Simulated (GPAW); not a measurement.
Runs of GPAW 26.7.0 on TePb. The structure is cubic, space group Fm-3m (No. 225). Conventional cell: a = 6.462 Å, b = 6.462 Å, c = 6.462 Å, α = 90.00°, β = 90.00°, γ = 90.00°. Around Pb (site symmetry m-3m) lie 6 Te at 3.23 Å. Te (site symmetry m-3m) has 6 Pb at 3.23 Å as nearest neighbours. 

```tsv
task	level	potentials or basis	spin	cell	k mesh	cutoff (eV)	maxiter	band path	band points	spin axis theta (degrees)	spin axis phi (degrees)	other keys	gap on the mesh (eV)	pressure (GPa)	relaxed volume (Å³/atom)
band structure	WC	PAW data sets generated in the run's folder for this functional, pw	SOC, no magnetisation	as given	6 × 6 × 6	600	150	GXWKGLUWLK,UX	60	0	0	-	0.17	(b)	-
band structure	LDA	the program's PAW data sets (release 1.2.1) made for this functional, pw	SOC, no magnetisation	as given	6 × 6 × 6	600	150	GXWKGLUWLK,UX	100	0	0	-	(c)	-2.0	-
relaxation of cell and atoms	PBEsol+D3	PAW data sets generated in the run's folder for this functional, pw	off	relaxed	7 × 7 × 7	600	150	-	-	-	-	-	-	0.1	32.50
single point	PBE	GPAW PAW data sets (gpaw-data 1.2.1), pw	off	as given	6 × 6 × 6	1200	100	-	-	-	-	several, not listed	0.69	(a)	-
band structure	vdW-DF-cx	GPAW PAW data sets (gpaw-data 1.2.1), pw	SOC, no magnetisation	as given	6 × 6 × 6	600	150	GXWKGLUWLK,UX	80	0	0	-	0.18	-	-
relaxation of cell and atoms	PBEsol+D3(BJ)	PAW data sets generated in the run's folder for this functional, pw	off	relaxed	7 × 7 × 7	600	150	-	-	-	-	-	-	0.0	31.78
relaxation of cell and atoms	PBEsol+D4	PAW data sets generated in the run's folder for this functional, pw	off	relaxed	7 × 7 × 7	600	150	-	-	-	-	-	-	0.0	32.37
relaxation of cell and atoms	PBEsol+D3(BJ)+ATM	PAW data sets generated in the run's folder for this functional, pw	off	relaxed	7 × 7 × 7	600	150	-	-	-	-	-	-	0.0	31.90
relaxation of cell and atoms	PBEsol	PAW data sets generated in the run's folder for this functional, pw	off	relaxed	7 × 7 × 7	600	150	-	-	-	-	-	-	0.0	33.18
```

Alike in all rows: smearing fermi-dirac 0.05 eV.

Task: Fill in the values left out.

Result: (a) 1.9; (b) -0.6; (c) 0.16.

Caveats: the real-space grid changes only in steps as the cell moves (some runs); spin-orbit coupling was added after a scalar SCF, so levels and gaps hold it while energy, forces, pressure and moments don't (some runs); this program's spin-orbit splittings come out too wide for heavy elements (some runs); spin-orbit coupling is left out, which as a rule narrows the gap of such compounds by several tenths of an eV (some runs); the PAW data sets were made with another functional, which shifts forces and pressure a little (some runs).

A k mesh can miss the band edges, and rows without SOC leave out spin-orbit coupling on Pb, Te.

Run times: 9 timed runs behind this (inputs of 2 atoms) needed 26 s to 2.2 min of wall time each (median 72 s), on one thread of AMD EPYC 7B13 (Zen 3) or Arm Neoverse V1. Among them: PBE single point, 26 s; WC band structure, 59 s; PBEsol+D3 cell relaxation, 61 s; vdW-DF-cx band structure, 72 s; PBEsol+D3(BJ) cell relaxation, 78 s; PBEsol+D4 cell relaxation, 2.2 min. The times give a sense of scale, and aren't a controlled comparison. The hosts were shared with other jobs, which can slow a run.
